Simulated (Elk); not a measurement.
ZnAg: near-edge spectrum at the Zn L3 edge

```yaml
crystal:
  lattice:
    - [3.14234, 0.00000, 0.00000]
    - [0.00000, 3.14234, 0.00000]
    - [0.00000, 0.00000, 3.14234]
  atoms:
    - { symbol: Zn, position: [0.50000, 0.50000, 0.50000] }
    - { symbol: Ag, position: [0.00000, 0.00000, 0.00000] }
```

Atom numbers follow the list: Zn1, Ag2.

The cell is the one relaxed in the Materials Project (mp-1912), not relaxed further here; entries there can be hypothetical.

Computed with Elk 11.2.3 with local patches, DFT, PBE, all-electron APW+lo, Dirac cores, scalar-relativistic bands with second-variational spin-orbit coupling.

The runs use a Γ-centred 9×9×9 k mesh, Fermi–Dirac smearing of 0.272 eV, R·Kmax = 8 on the mean sphere radius, lmax = 10, no spin polarisation; no run of a second program bears this one out, and levels, gaps and moments can depend on Elk's basis and start; second-variational spin–orbit splittings of p shells run somewhat low.

The Zn 2p shell is put among the bands by a local orbital, and Im ε is summed over dipole transitions between independent particles: no core hole and no many-body shifts, Lorentzian width 0.27 eV, then smoothed by a Gaussian of σ = 0.45 eV. The mean is that of the xx, yy and zz components. Energies count from the threshold (the core level to the lowest empty state), 993 eV on the Kohn–Sham scale; measured edges lie higher. Transitions from the deeper spin–orbit partner start 23.5 eV higher and lie outside the range shown. Heights depend on the basis, and the smearing of the occupations adds weight just under the threshold. Peak positions grow less certain, by 1 to 2 eV, past some 12 eV over an onset, and fine ripples come from the finite k mesh.

Intensity scaled to 100 at the maximum of the mean:

```tsv
E − threshold (eV)	mean
-1.4	4
-0.3	15
0.8	26
1.8	44
2.9	62
4.0	56
5.0	62
6.1	50
7.1	62
8.2	55
9.3	57
10.3	72
11.4	95
12.5	100
13.5	80
14.6	70
15.7	50
16.7	75
17.8	90
```

Task: List the distinct peaks of the mean spectrum (prominence of 5 units or more within this range), on the full energy grid.

Result: 3.1 eV (63), 5.0 eV (62), 7.4 eV (63), 12.3 eV (100).

The Elk run behind this (2 atoms in its input) took 5.2 min on one thread (processor not recorded).
